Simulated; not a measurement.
The following input was run with an electronic-structure code.

```yaml
crystal:
  lattice:
    - [4.3149996823, 0.0, 0.0]
    - [-2.1574998412, 3.7368993423, 0.0]
    - [0.0, 0.0, 5.489999385]
  atoms:
    - { symbol: Bi, position: [0.3333333333, 0.6666666667, 0.25] }
    - { symbol: Bi, position: [0.6666666667, 0.3333333333, 0.75] }
    - { symbol: Pt, position: [0.0, 0.0, 0.0] }
    - { symbol: Pt, position: [0.0, 0.0, 0.5] }
basis:
  ecutwfc: 420
kpoints:
  mp_grid: { grid: [6, 6, 4] }
hamiltonian:
  xc: pbe
scf:
  occupations: { method: gaussian, width: 0.1 }
output:
  forces: true
  stress: true
  eigenvalues: true
```

Run as
```bash
dft run input.yaml --threads 4 --pin off --max-ram 10240MiB --backend cpu --events-out ev --progress --plain --runs-dir out
```

Computed with DFT PBE, scalar-relativistic, plane waves, PAW.

From the run's log, abridged:

```
Pseudopotentials: kind: paw
Pseudopotential: Bi, paw, valence charge 15, recommended cutoff 420 eV (normal)
Pseudopotential: Pt, paw, valence charge 18, recommended cutoff 420 eV (normal)
Functional definition: PBE
Crystal: 4 atoms, lattice volume = 88.525 Å³
Basis set: ecut = 420 eV, 1753 PW (Γ), exchange–correlation on 60×60×80 points (8 copies of the dense FFT grid, shifted against one another)
Bands: 40, of which v1, the nominal top of the filled ones, is band 33 counted from 1 (32 counted from 0)
Symmetry: 24 space group operations
Space group: P63/mmc (ITA 194), of the structure as read, at distance tolerance 4.5e-5 Å
k-points: 21 of 144
Initial density: superposition of atomic densities (neutral atoms: chi_scale 0, normalization atom), corrected by the library's trained network
Initial wavefunctions: pseudopotential atomic-orbital guess
Functional: x = pbe(κ = 0.804, μ = 0.21951497), c = pbe(β = 0.06672455)
SCF iter   1: F=—  HF=-49840.081039 eV  |F-HF|=—  |Δ(HF+E_count)|=         —  Δρ=2.22e-3  dr2=1.84e-3  ethr=1.77e-3  ⟨swp⟩=6.0  Hψ=3218  notcnv=0  defer=8
SCF iter   2: F=—  HF=-49840.082752 eV  |F-HF|=—  |Δ(HF+E_count)|=   1.71e-3  Δρ=6.26e-4  dr2=4.10e-4  ethr=2.78e-6  ⟨swp⟩=2.8  Hψ=1841  notcnv=0  defer=8
SCF iter   3: F=—  HF=-49840.082662 eV  |F-HF|=—  |Δ(HF+E_count)|=   9.06e-5  Δρ=3.28e-4  dr2=1.15e-4  ethr=6.21e-7  ⟨swp⟩=2.0  Hψ=1440  notcnv=0  defer=8
SCF iter   4: F=—  HF=-49840.082635 eV  |F-HF|=—  |Δ(HF+E_count)|=   2.67e-5  Δρ=7.63e-5  dr2=5.31e-6  ethr=1.74e-7  ⟨swp⟩=2.0  Hψ=1016  notcnv=0  defer=8
SCF iter   5: F=—  HF=-49840.082663 eV  |F-HF|=—  |Δ(HF+E_count)|=   2.79e-5  Δρ=1.41e-5  dr2=1.52e-7  ethr=8.05e-9  ⟨swp⟩=2.0  Hψ=1286  notcnv=0  defer=8
SCF iter   6: F=-49840.082663 eV  HF=-49840.082663 eV  |F-HF|=8.00e-11  |Δ(HF+E_count)|=   8.79e-9  Δρ=1.53e-6  dr2=1.49e-9  ethr=1.52e-10  ⟨swp⟩=9.1  Hψ=3856  notcnv=0
SCF 1 converged in 6 iterations: F = -49840.082663 eV  dr2 = 1.49e-9
SCF converged after 6 iterations
Free energy (F): -49840.082663 eV
Harris-Foulkes:  -49840.082663 eV  (|F-HF|=8.00e-11)
Internal energy: -49840.077330 eV  (E = F + TS)
E sigma→0 (E₀):  -49840.079996 eV
Entropy (-TS):   -0.005333 eV (-1.333 meV/atom)
Fermi energy:    16.299256 eV
--- Per-component energies (eV) ---
  E_band       = -540.031458
  E_kinetic    = 1889.674523
  E_local      = -6804.962268  (includes V_loc(G=0)·N_el)
  E_nonlocal   = 1523.624563
  E_hartree    = 2452.441009
  E_xc         = -828.676643
  E_vxc        = -897.818218  (∫ρ·V_xc dr)
  E_paw        = -40238.510259  (= ΣΔE_a)
  E_vpaw       = -1155.432566  (= ΣTr[D̂ρ^β])
  E_aug_tail   = -0.000478  (compensation charges beyond the density's cutoff)
  E_ewald      = -7833.667777
  E_smearing   = -0.005333  (= −TS)
--- Forces (eV/Å), atoms counted from 1 ---
  atom   1  Bi     0.00000000     0.00000000     0.00000000
  atom   2  Bi     0.00000000     0.00000000     0.00000000
  atom   3  Pt     0.00000000     0.00000000     0.00000000
  atom   4  Pt     0.00000000     0.00000000     0.00000000
--- Stress (GPa, compression-positive) ---
        8.177219       0.000000       0.000000
        0.000000       8.177219       0.000000
        0.000000       0.000000       8.745433
  P = ⅓ Tr σ = 8.3666 GPa (83.666 kbar)
--- Band table (eV; the first three rows of 21) ---
  k-point 0: bands = ["-81.9645", "-81.9513", "-36.4205", "-36.2168", "-36.2168", "-36.1894", "-36.1894", "-36.1371", "-6.7027", "-6.7027", "-6.6635", "-6.6635", "-6.6547", "-6.6517", "-6.6517", "-6.6304", "-6.6079", "-6.6079", "2.9571", "6.1286", "10.0701", "10.9171", "10.9592", "10.9592", "12.3813", "12.3813", "13.3652", "13.3652", "14.6479", "14.6479", "16.6480", "16.6480", "17.4559", "18.3396", "18.6629", "19.2595", "19.9089", "19.9089", "22.1005", "22.1005"]
  k-point 1: bands = ["-81.9625", "-81.9532", "-36.3796", "-36.2127", "-36.2127", "-36.1934", "-36.1934", "-36.1792", "-6.6962", "-6.6962", "-6.6684", "-6.6684", "-6.6507", "-6.6461", "-6.6461", "-6.6334", "-6.6153", "-6.6153", "3.2577", "5.3316", "11.1324", "11.2269", "11.2269", "11.4108", "12.5991", "12.5991", "12.9040", "12.9040", "14.0109", "14.0109", "15.8816", "16.5255", "17.5501", "17.5501", "19.6728", "19.6728", "19.9523", "20.4058", "22.2383", "22.2383"]
  k-point 2: bands = ["-81.9579", "-81.9579", "-36.2800", "-36.2800", "-36.2031", "-36.2031", "-36.2031", "-36.2031", "-6.6816", "-6.6816", "-6.6816", "-6.6816", "-6.6415", "-6.6415", "-6.6316", "-6.6316", "-6.6316", "-6.6316", "4.1132", "4.1132", "11.9664", "11.9664", "11.9664", "11.9664", "12.3253", "12.3253", "13.1922", "13.1922", "13.1922", "13.1922", "14.7351", "14.7351", "18.8533", "18.8533", "18.8533", "18.8533", "21.2448", "21.2448", "22.1191", "22.1191"]
```

The calculation finished and met its thresholds.

It took 1.6 s on 4 threads of Arm Neoverse V1, with other jobs on the host, peak memory 0.38 GiB.

The k mesh is coarse. Spin-orbit coupling is left out, which matters for the bands of heavy elements.
